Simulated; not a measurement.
# KBr with Ag replacing K — gradients around a point defect

Defect: Ag replacing K, neutral cell, 54 atoms; a supercell of KBr (rock salt type, Fm-3m) built from an entry of the Crystallography Open Database (COD), with all atoms left at the host's positions.

```cif
data_K26AgBr27
_symmetry_space_group_name_H-M 'Fm-3m'
_symmetry_Int_Tables_number 225
_cell_length_a 19.8000
_cell_length_b 19.8000
_cell_length_c 19.8000
_cell_angle_alpha 90.000
_cell_angle_beta 90.000
_cell_angle_gamma 90.000
loop_
_atom_site_label
_atom_site_type_symbol
_atom_site_symmetry_multiplicity
_atom_site_Wyckoff_symbol
_atom_site_fract_x
_atom_site_fract_y
_atom_site_fract_z
Ag Ag 4 a 0.0000 0.0000 0.0000
K2 K 48 h 0.1667 0.1667 0.0000
K5 K 32 f 0.3333 0.1667 0.1667
K15 K 24 e 0.5000 0.5000 0.3333
Br28 Br 32 f 0.1667 0.1667 0.1667
Br30 Br 24 e 0.5000 0.5000 0.1667
Br32 Br 48 i 0.5000 0.3333 0.3333
Br41 Br 4 b 0.5000 0.5000 0.5000
```

One atom of each set is listed; the run and its k-mesh use a cell of 54 atoms with edges of 14.00, 14.00, 14.00 Å.

The numbers come from a DFT calculation (PBE, plane waves and PAW, scalar-relativistic, 420 eV cutoff, Γ-centred 2×2×2 k-points, Fermi–Dirac smearing 0.01 eV).

V_zz is the principal component of the electric field gradient with the largest magnitude, η = (V_xx − V_yy)/V_zz and C_Q = eQV_zz/h.

Moments used: Q(79Br) = 308.7 mb; Q(39K) = 60.30 mb. A dash for C_Q marks nuclei without such a moment.

Task: What gradients do the nuclei at and around the defect feel?

Result: The run is not spin-polarised.

```json
{"site": "Ag", "atoms alike": "1", "distance (Å)": "0.00", "to the next image (Å)": "14.00", "V_zz (10²¹ V/m²)": "0.00", "η": "–", "C_Q (MHz)": "–"}
{"site": "Br30", "atoms alike": "6", "distance (Å)": "3.30", "to the next image (Å)": "11.90", "V_zz (10²¹ V/m²)": "7.61", "η": "0.00", "C_Q (MHz)": "56.8"}
{"site": "K2", "atoms alike": "12", "distance (Å)": "4.67", "to the next image (Å)": "9.33", "V_zz (10²¹ V/m²)": "0.045", "η": "0.82", "C_Q (MHz)": "0.066"}
{"site": "Br28", "atoms alike": "8", "distance (Å)": "5.72", "to the next image (Å)": "9.90", "V_zz (10²¹ V/m²)": "-0.15", "η": "0.00", "C_Q (MHz)": "-1.10"}
{"site": "K15", "atoms alike": "6", "distance (Å)": "6.60", "to the next image (Å)": "10.44", "V_zz (10²¹ V/m²)": "0.090", "η": "0.00", "C_Q (MHz)": "0.131"}
{"site": "Br32", "atoms alike": "12", "distance (Å)": "7.38", "to the next image (Å)": "7.38", "V_zz (10²¹ V/m²)": "0.078", "η": "0.38", "C_Q (MHz)": "0.584"}
{"site": "K5", "atoms alike": "8", "distance (Å)": "8.08", "to the next image (Å)": "8.08", "V_zz (10²¹ V/m²)": "<0.005", "η": "–", "C_Q (MHz)": "≈0"}
{"site": "Br41", "atoms alike": "1", "distance (Å)": "9.90", "to the next image (Å)": "9.90", "V_zz (10²¹ V/m²)": "0.00", "η": "–", "C_Q (MHz)": "0"}
```

In the pure host every site is cubic and has no gradient, so all of these come from the defect and its images; values under about 0.05 can also be numerical noise.

The impurity has 6 Br at 3.30 Å.

The defect repeats with the cell of 54 atoms, so it feels its images. Br32, K5 and Br41 lie about as near to a second image as to the first, so V_zz and η there (zeros too) aren't those beside a lone defect. Without spin–orbit coupling (the program notes it for Ag) the gradients can shift by some per cent, and by up to a factor of two, as the program warns. The neighbours have not yet relaxed around the defect (largest force 0.35 eV/Å), and relaxing can change the values around it severalfold.

The run behind this (54 atoms in its input) took 57 s on 4 threads of Arm Neoverse V1. The command was `dft run input.yaml --threads 4 --pin off --max-ram 8192MiB --backend cpu --events-out ev --progress --plain --runs-dir out`. The machine was shared, and the program was a development build.
